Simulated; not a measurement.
Runs of the program on LuC2. The structure is tetragonal, space group I4/mmm (No. 139). The conventional cell has a = 3.566 Å, b = 3.566 Å, c = 6.058 Å, α = 90.00°, β = 90.00°, γ = 90.00°. Lu (site symmetry 4/mmm) is surrounded by 10 C at 2.38 to 2.60 Å. Around C (site symmetry 4mm) lie 1 C at 1.31 Å. The cell comes from a database or a generator and needn't be the stable form of this composition.

```csv
task,level,spin,cell,k mesh,cutoff (eV),smearing,gap on the mesh (eV),pressure (GPa),largest force (eV/Å)
density of states,r2SCAN+D4,"SOC, no magnetisation",as given,7 × 7 × 7,500,gaussian 0.01 eV,none,-3.6,(a)
single point,PBE,off,"another cell of the same crystal, with 3 atoms",10 × 10 × 10,420,gaussian 0.1 eV,none,-0.2,0.07
single point,LDA,off,as given,10 × 10 × 10,420,gaussian 0.1 eV,none,-9.6,0.43
single point,PBE,off,as given,10 × 10 × 10,420,gaussian 0.1 eV,none,-0.2,0.07
```

Alike in all rows: potentials or basis built-in PAW.

Question: Estimate the missing entries.

Answer: (a) 0.38.

Caveats: the PAW data sets come from PBE, with cores solved anew for the run's functional, which leaves a small shift of forces and pressure (some runs); pairwise dispersion overbinds metals, which lowers pressure and volume (some runs).

A k mesh can miss the band edges, and rows without SOC leave out spin-orbit coupling on Lu.

A gap of «none» marks a metal or a gap under the smearing width.

Run times: 4 timed runs behind this (inputs of 3 atoms) needed 5.1 to 66 s of wall time each, on one thread of Intel Xeon at 2.3 GHz. For example: PBE single point (2 runs), 5.1 to 7 s each; LDA single point, 6.5 s. Launch command: `dft run input.yaml --threads 1 --pin off --max-ram 3584MiB --backend cpu --events-out ev --progress --plain --runs-dir out`. Each time covers all that its run computed. The hosts were shared, and the program was a development build.
